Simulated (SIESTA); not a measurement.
Crystal: FeSb2.

```
Sb Fe
1.0
     5.82300    0.00000    0.00000
     0.00000    6.52300    0.00000
     0.00000    0.00000    3.19400
Sb Fe
4 2
Cartesian
  1.8156 0.9374 1.5970
  4.0074 5.5856 1.5970
  4.7271 2.3241 0.0000
  1.0959 4.1989 0.0000
  2.9115 3.2615 1.5970
  0.0000 0.0000 0.0000
```

Base run:

```yaml
Program: SIESTA 5.4.2
Functional: LDA
Potentials_or_basis: PseudoDojo 0.4 standard (LDA files)
Basis: DZP (energy shift 0.003 Ry; two zetas on semicore shells)
Grid_cutoff: 800 Ry
Energy_shift: 0.003 Ry
k_mesh: 5 × 4 × 8
Occupations: fermi-dirac, width 0.05 eV
Spin: collinear spin, ferromagnetic start
Starting_moments: "[0.0, 0.0, 0.0, 0.0, 3.0, 3.0] μB"
```

Its results: band gap on the k mesh none (metal or under the smearing width); pressure -4.1 GPa; net moment 1.23 μB per cell; site moments Sb -0.09; Fe +0.80 μB; largest force 0.438 eV/Å.

The run is repeated on the same cell with these changes: functional from LDA to BLYP; potentials or basis from PseudoDojo 0.4 standard (LDA files) to PseudoDojo 0.4 standard (PBE files). What comes out?

Band gap on the k mesh none (metal or under the smearing width); pressure 10.7 GPa; net moment 1.72 μB per cell; site moments Sb -0.13; Fe +1.12 μB; largest force 0.287 eV/Å.

Caveats: short orbitals over semicore shells can move pressures by several GPa; the basis of atomic orbitals isn't converged, which shifts pressures, moduli and gaps; only a ferromagnetic start was run, and an antiferromagnetic order may lie lower in energy; the potentials were made for another functional, which shifts forces and pressure (some runs).

Not every run made on this cell is shown here.

Wall time of the runs with 6 atoms in the input: BLYP band structure, 7.4 min on one thread of Intel Xeon 6975P-C (Granite Rapids); LDA band structure, 13 min on one thread of AMD EPYC 7R43 (Zen 3). Launch command of the longer: `siesta < FeSb2.fdf > FeSb2.out 2>&1`. The times give a sense of scale, and aren't a controlled comparison. The hosts were shared with other jobs, which can slow a run.
